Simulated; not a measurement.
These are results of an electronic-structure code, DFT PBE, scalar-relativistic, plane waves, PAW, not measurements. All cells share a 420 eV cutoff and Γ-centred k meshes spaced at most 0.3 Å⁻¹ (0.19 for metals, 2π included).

Temperature and zero-point effects are left out. Only the structures computed here compete, so a lower one can exist. No run is spin-polarised.

10 distinct structures were compared, and only named types are asked about.

(1) Which is lower for SiO2, the beta-cristobalite or the rutile structure, and by how much?

## Answers

(1) The beta-cristobalite structure, by 183 meV/atom. It takes 17.3 Å³/atom against 8.0.

Time and hardware: 17 of the runs behind this needed 2.6 s to 8.7 min of wall time each (median 36 s), on 1 to 4 threads of various AMD EPYC, Arm Neoverse and Intel Xeon processors (where recorded). Some shared hosts; development build.
